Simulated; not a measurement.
# WN2: properties at the relaxed cell, part 3 of 3

Aim: for WN2, repeat the electronic structure at other levels of theory.

DFT PBE, scalar-relativistic, plane waves, PAW. Earlier steps stand in the parts before. Steps at another level of theory say so in their titles or inputs.

### 8 Level of theory: PBEsol

input.yaml

```yaml
crystal:
  lattice:
    - [2.931002378, 0.0, 0.0]
    - [-1.465501189, 2.5383225179, 0.0]
    - [0.0, 0.0, 7.7860785287]
  atoms:
    - { symbol: W, position: [0.3333333333, 0.6666666667, 0.75] }
    - { symbol: W, position: [0.6666666667, 0.3333333333, 0.25] }
    - { symbol: "N", position: [0.0, 0.0, 0.9096526722] }
    - { symbol: "N", position: [0.0, 0.0, 0.0903473278] }
    - { symbol: "N", position: [0.0, 0.0, 0.4096526722] }
    - { symbol: "N", position: [0.0, 0.0, 0.5903473278] }
basis:
  ecutwfc: 420
kpoints:
  mp_grid: { grid: [12, 12, 4] }
  band_path:
    path:
      - [[0.0, 0.0, 0.0], [0.5, 0.0, 0.0], [0.33333333, 0.33333333, 0.0], [0.0, 0.0, 0.0], [0.0, 0.0, 0.5], [0.5, 0.0, 0.5], [0.33333333, 0.33333333, 0.5], [0.0, 0.0, 0.5]]
      - [[0.5, 0.0, 0.5], [0.5, 0.0, 0.0]]
      - [[0.33333333, 0.33333333, 0.5], [0.33333333, 0.33333333, 0.0]]
    npoints: 14
hamiltonian:
  xc: pbesol
scf:
  occupations: { method: gaussian, width: 0.02 }
  n_extra_bands: 15
output:
  forces: true
  stress: true
  eigenvalues: true
  populations: true
  dos: { projected: true, de: 0.02, nscf_kmesh: { grid: [18, 18, 6] } }
  bader: true
```

Launch:

```sh
> dft run input.yaml --threads 1 --pin off --max-ram 2560MiB --backend cpu --events-out ev --progress --plain --runs-dir out
```

Log:

```text
Warning: RAYON_NUM_THREADS=1 ignored (pool sized by the plan → 1); use --threads N
scf.n_extra_bands = 15 over 24 filled bands (N_el = 48.0): the run solves 39 bands
Engine: dft, x86_64-unknown-linux-gnu
Pseudopotentials: kind: paw
Pseudopotential: W, paw, valence charge 14, recommended cutoff 420 eV (normal), W.paw
Pseudopotential: N, paw, valence charge 5, recommended cutoff 420 eV (normal), N.paw
Functional definition: PBEsol
  exchange = pbesol_x
  correlation = pbesol_c
Crystal: 6 atoms, lattice volume = 57.927 Å³
Basis set: ecut = 420 eV, 1119 PW (Γ), exchange–correlation on 40×40×108 points (8 copies of the dense FFT grid, shifted against one another)
Bands: 39, of which v1, the nominal top of the filled ones, is band 24 counted from 1 (23 counted from 0)
Symmetry: 24 space group operations
Space group: P63/mmc (ITA 194), of the structure as read, at distance tolerance 3.9e-5 Å
k-points: 57 of 576
Non-local potential: W, projectors of the file, l = 0: 3, l = 1: 2, l = 2: 2, l = 3: 1
Non-local potential: N, projectors of the file, l = 0: 2, l = 1: 2, l = 2: 1
PAW form: soft (Blöchl's): semilocal exchange-correlation on the pseudo side does not see the compensation charge
PAW frozen core: W, regenerated for the run's functional, and the local potential with it (the file was generated under x = pbe(κ = 0.804, μ = 0.2195149727645171), c = pbe(β = 0.06672455060314922))
PAW frozen core: N, regenerated for the run's functional, and the local potential with it (the file was generated under x = pbe(κ = 0.804, μ = 0.2195149727645171), c = pbe(β = 0.06672455060314922))
PAW one-centre angular grid: W, 590 points (default); XC on 64 Gauss nodes
PAW one-centre angular grid: N, 110 points (default); XC on 64 Gauss nodes
Initial density: superposition of atomic densities (neutral atoms: chi_scale 0, normalization atom), corrected by the library's trained network
Initial wavefunctions: pseudopotential atomic-orbital guess
Functional: x = pbesol(κ = 0.804, μ = 0.12345679012345678), c = pbesol(β = 0.046)
SCF iter   1: F=—  HF=-22029.900230 eV  |F-HF|=—  |Δ(HF+E_count)|=         —  Δρ=2.28e-2  dr2=3.00e-1  ethr=1.77e-3  ⟨swp⟩=6.0  Hψ=9732  notcnv=0  defer=122
preconditioner: auto → Resta (q_TF=auto, 2.644 Å⁻¹)  ε∞=4.5  [insulator: Δε(μ)=1.234 eV  Ē_g=14.703 eV  σ=0.020 eV  W_gap=1.00  n_scr=24 (ndim 8)  ℏωp=27.6 eV  f_vac=0.000  D(μ)=0.00/eV (n_scr^D=0)  ε∞_Penn≈4.5]
SCF iter   2: F=—  HF=-22029.860887 eV  |F-HF|=—  |Δ(HF+E_count)|=   3.93e-2  Δρ=1.11e-2  dr2=8.44e-2  ethr=6.25e-4  ⟨swp⟩=1.7  Hψ=2748  notcnv=0  defer=344
SCF iter   3: F=—  HF=-22029.845495 eV  |F-HF|=—  |Δ(HF+E_count)|=   1.54e-2  Δρ=1.35e-3  dr2=1.09e-3  ethr=1.76e-4  ⟨swp⟩=2.3  Hψ=2668  notcnv=0  defer=440
SCF iter   4: F=—  HF=-22029.845190 eV  |F-HF|=—  |Δ(HF+E_count)|=   3.05e-4  Δρ=1.63e-4  dr2=1.10e-5  ethr=2.28e-6  ⟨swp⟩=2.1  Hψ=2539  notcnv=0  defer=440
SCF iter   5: F=—  HF=-22029.845187 eV  |F-HF|=—  |Δ(HF+E_count)|=   2.80e-6  Δρ=4.14e-5  dr2=8.03e-7  ethr=2.28e-8  ⟨swp⟩=2.1  Hψ=2675  notcnv=0  defer=440
SCF iter   6: F=-22029.845187 eV  HF=-22029.845187 eV  |F-HF|=1.20e-8  |Δ(HF+E_count)|=   2.09e-7  Δρ=7.17e-6  dr2=2.33e-8  ethr=2.08e-10  ⟨swp⟩=10.4  Hψ=11187  notcnv=0
SCF 1 converged in 6 iterations: F = -22029.845187 eV  dr2 = 2.33e-8
NSCF: frozen V_eff on 129 k-points
NSCF: frozen V_eff on 148 k-points
SCF converged after 6 iterations
Free energy (F): -22029.845187 eV
Harris-Foulkes:  -22029.845187 eV  (|F-HF|=1.20e-8)
Internal energy: -22029.845187 eV  (E = F + TS)
E sigma→0 (E₀):  -22029.845187 eV
Fermi energy:    17.825230 eV
--- Per-component energies (eV) ---
  E_band       = -187.534882
  E_kinetic    = 1426.721297
  E_local      = -2134.530897  (includes V_loc(G=0)·N_el)
  E_nonlocal   = 185.470428
  E_hartree    = 722.832178
  E_xc         = -767.886208
  E_vxc        = -780.448252  (∫ρ·V_xc dr)
  E_paw        = -17361.415510  (= ΣΔE_a)
  E_vpaw       = -330.409733  (= ΣTr[D̂ρ^β])
  E_aug_tail   = 0.000265  (compensation charges beyond the density's cutoff)
  E_ewald      = -4101.592719
  E_core_change = 0.555980  (= ΣΔE_core)
  E_smearing   = -0.000000  (= −TS)
  E_closure    = 0.000000  (closes the sum)
  Σ components = -22029.845187   (vs F -22029.845187, Δ=0.00e0)
--- Forces (eV/Å), atoms counted from 1 ---
  atom   1  W      0.00000000     0.00000000     0.00000000
  atom   2  W      0.00000000    -0.00000000     0.00000000
  atom   3  N     -0.00000000     0.00000000    -0.03543524
  atom   4  N     -0.00000000    -0.00000000     0.03543524
  atom   5  N     -0.00000000    -0.00000000    -0.03543524
  atom   6  N      0.00000000     0.00000000     0.03543524
  max |Σ_I F_I| component: 8.33e-17 eV/Å
--- Stress (GPa, compression-positive) ---
       -9.028161       0.000000       0.000000
       -0.000000      -9.028161       0.000000
        0.000000       0.000000      -9.876842
  P = ⅓ Tr σ = -9.3111 GPa (-93.111 kbar)
--- Band table (eV; the first three rows and the last of 57) ---
  k-point 0: bands = ["-57.2812", "-57.2810", "-21.5458", "-21.5128", "-21.3118", "-21.3118", "-21.3118", "-21.3118", "-3.3636", "-2.3753", "1.6023", "5.5563", "6.1538", "11.2657", "11.2657", "11.6193", "12.3095", "12.3095", "13.0528", "13.0528", "14.1593", "15.2578", "15.2578", "16.3304", "18.7071", "18.7071", "20.1173", "20.1173", "20.7782", "21.3326", "21.3326", "21.9603", "21.9603", "22.3097", "23.4519", "25.7864", "26.1901", "31.2814", "31.9722"]
  k-point 1: bands = ["-57.2812", "-57.2810", "-21.5410", "-21.5176", "-21.3118", "-21.3118", "-21.3118", "-21.3118", "-3.2498", "-2.5649", "1.9961", "4.3011", "7.5250", "10.7598", "11.3492", "11.3492", "11.9869", "11.9869", "13.5088", "13.5088", "14.8002", "14.9511", "14.9511", "16.1852", "18.9317", "18.9317", "19.9010", "19.9010", "20.8213", "21.4665", "21.4665", "21.6821", "21.9241", "21.9241", "24.2359", "25.9018", "26.2330", "29.5568", "33.1529"]
  k-point 2: bands = ["-57.2811", "-57.2811", "-21.5293", "-21.5293", "-21.3118", "-21.3118", "-21.3118", "-21.3118", "-2.9422", "-2.9422", "2.9848", "2.9848", "9.1923", "9.1923", "11.5969", "11.5969", "11.5969", "11.5969", "14.2604", "14.2604", "14.2604", "14.2604", "15.6768", "15.6768", "19.4191", "19.4191", "19.4191", "19.4191", "21.0704", "21.0704", "21.7415", "21.7415", "21.7415", "21.7415", "25.1917", "25.1917", "27.6047", "27.6047", "34.0849"]
  k-point 56: bands = ["-57.2191", "-57.2191", "-21.9244", "-21.9244", "-21.8197", "-21.8197", "-21.3474", "-21.3474", "-1.9011", "-1.9011", "4.1763", "4.1763", "8.8530", "8.8530", "9.0152", "9.0152", "10.6349", "10.6349", "12.5868", "12.5868", "14.8002", "14.8002", "17.1935", "17.1935", "18.8737", "18.8737", "20.2981", "20.2981", "22.8002", "22.8002", "23.2765", "23.2765", "26.7939", "26.7939", "29.1989", "29.1989", "29.4304", "29.4304", "30.0687"]
--- Löwdin populations: 6 sites ---
  site symbol       q [e]
     0      W     13.0815
     1      W     13.0815
     2      N      5.3965
     3      N      5.3965
     4      N      5.3965
     5      N      5.3965
  spilling = 0.005228 (of n_electrons = 48.000000)
--- Bader charges: 6 sites ---
  site symbol  charge [e]  shift [e]
     0      W      1.7816     0.0013
     1      W      1.7817     0.0013
     2      N     -0.8908     0.0006
     3      N     -0.8908     0.0006
     4      N     -0.8908     0.0006
     5      N     -0.8908     0.0006
  estimated error of the sums over rays = 5.7e-4 e
```

Run time: 2.1 min. Hardware: 1 thread of Intel Xeon at 2.70GHz, shared host; peak memory 0.46 GiB.

Site by site:

| atom | Löwdin electrons | Bader charge (e) | Bader volume (Å³) |
| --- | --- | --- | --- |
| W1 | 13.08 | +1.78 | 11.3 |
| W2 | 13.08 | +1.78 | 11.3 |
| N3 | 5.40 | -0.89 | 8.8 |
| N4 | 5.40 | -0.89 | 8.8 |
| N5 | 5.40 | -0.89 | 8.8 |
| N6 | 5.40 | -0.89 | 8.8 |

The Löwdin counts miss 0.25 of the 48 electrons, which the atomic orbitals do not span, so they are no charges.

From bands.tsv, the levels nearest the gap at the path's corners, in eV from the valence-band top:

```
point  band 21  band 22  band 23  band 24  band 25  band 26  band 27  band 28
    Γ    -3.03    -1.94    -1.94    -0.86     1.51     1.51     2.92     2.92
    M    -2.74    -2.46    -1.37    -0.85     3.46     3.52     3.87     3.98
    K    -2.78    -2.78    -0.49    -0.49     1.69     1.69     1.87     4.79
    Γ    -3.03    -1.94    -1.94    -0.86     1.51     1.51     2.92     2.92
    A    -2.93    -2.93    -1.52    -1.52     2.23     2.23     2.23     2.23
    L    -2.08    -2.08    -1.45    -1.45     3.51     3.51     3.62     3.62
    H    -2.39    -2.39     0.00     0.00     1.68     1.68     3.10     3.10
    A    -2.93    -2.93    -1.52    -1.52     2.23     2.23     2.23     2.23
    L    -2.08    -2.08    -1.45    -1.45     3.51     3.51     3.62     3.62
    M    -2.74    -2.46    -1.37    -0.85     3.46     3.52     3.87     3.98
    H    -2.39    -2.39     0.00     0.00     1.68     1.68     3.10     3.10
    K    -2.78    -2.78    -0.49    -0.49     1.69     1.69     1.87     4.79
```

Highest filled and lowest empty level along the path:

```
distance (1/Å)  highest filled (eV)  lowest empty (eV)
          0.00                -0.86               1.51
          0.35                -1.34               1.65
          0.71                -1.25               2.03
          1.06                -1.06               3.10
          1.34                -0.88               3.27
          1.54                -1.01               2.29
          1.75                -0.62               1.56
          1.95                -0.49               1.69
          2.36                -1.03               1.33
          2.77                -1.84               2.21
          3.18                -1.05               1.55
          3.44                -0.87               1.53
          3.55                -0.97               1.68
          3.67                -1.17               1.93
          3.78                -1.52               2.23
          4.14                -1.55               2.42
          4.49                -1.29               2.43
          4.85                -1.38               3.10
          5.12                -1.30               3.24
          5.33                -0.73               2.53
          5.53                -0.24               1.93
          5.74                 0.00               1.68
          6.15                -0.91               2.07
          6.55                -1.52               2.48
          6.96                -1.55               2.30
          7.20                -1.43               3.50
          7.31                -1.38               3.46
          7.43                -1.05               3.45
          7.54                -0.86               3.46
          7.63                -0.02               1.68
          7.74                -0.19               1.68
          7.86                -0.40               1.69
          7.97                -0.49               1.69
```

States per cell in windows of 1 eV, from dos.tsv and pdos.tsv (zero at the valence-band top):

```csv
from,to,total,W 5d,N 2s,N 2p
-8,-7,3.34,0.69,0.13,2.41
-7,-6,2.46,0.53,0.05,1.81
-6,-5,2.99,0.65,0.02,2.24
-5,-4,1.68,0.56,0.03,0.94
-4,-3,1.83,0.73,0.03,1.01
-3,-2,4.23,1.86,0.12,2.13
-2,-1,2.96,1.92,0.06,0.90
-1,0,0.97,0.52,0.01,0.42
0,1,0.00,0.00,0.00,0.00
1,2,0.93,0.59,0.08,0.21
2,3,3.81,2.49,0.24,0.92
3,4,3.25,2.39,0.25,0.50
4,5,4.23,2.46,0.51,1.02
5,6,2.46,1.22,0.22,0.79
6,7,2.17,0.80,0.15,0.86
```

A further 28 or so states lie below the table's range.

### 9 The levels side by side

| level | gap (eV) | pressure (GPa) | CPU time | against the first |
| --- | --- | --- | --- | --- |
| PBE | 1.24 | 0.0 | 1.7 min | × 1 |
| r2SCAN | 1.37 | -5.8 | 2.7 min | × 1.6 |
| PBE with spin-orbit coupling | 1.06 | -0.2 | 1.8 min | × 1.1 |
| PBEsol | 1.23 | -9.3 | 2.1 min | × 1.2 |

All at the geometry relaxed with the first. The spin-orbit run may use another mesh or path, so its gap and time are not quite like for like.

### 10 Results

What follows sums up all 3 parts.

| quantity | value |
| --- | --- |
| gap (r2SCAN) | 1.37 eV, indirect on the path |
| Bader charges (r2SCAN) | W +1.88, N -0.94 e |
| gap over the zone (r2SCAN) | 1.37 eV, indirect |
| valence top, conduction bottom (fractional k) (r2SCAN) | (0.333, 0.333, 0.500), (0.268, 0.268, 0.000) |
| hole masses (r2SCAN) | 0.48 to 0.53 m0 along the directions sampled |
| electron masses (r2SCAN) | 0.34 to 0.49 m0 along the directions sampled |
| gap (PBE with spin-orbit coupling) | 1.06 eV, indirect on the path |
| gap over the zone (PBE with spin-orbit coupling) | 1.06 eV, indirect |
| valence top, conduction bottom (fractional k) (PBE with spin-orbit coupling) | (0.333, 0.333, 0.500), (0.268, 0.268, 0.000) |
| hole masses (PBE with spin-orbit coupling) | 0.39 to 0.52 m0 along the directions sampled |
| electron masses (PBE with spin-orbit coupling) | 0.35 to 0.50 m0 along the directions sampled |
| gap (PBEsol) | 1.23 eV, indirect on the path |
| Bader charges (PBEsol) | W +1.78, N -0.89 e |

The gap runs from 1.06 eV with PBE with spin-orbit coupling to 1.37 eV with r2SCAN. Spin-orbit coupling moves it by -0.18 eV. At this fixed cell PBEsol gives -9.3 GPa, so it would relax to a smaller volume. Only the runs so marked include spin-orbit coupling; the others lack it, which matters for elements this heavy.
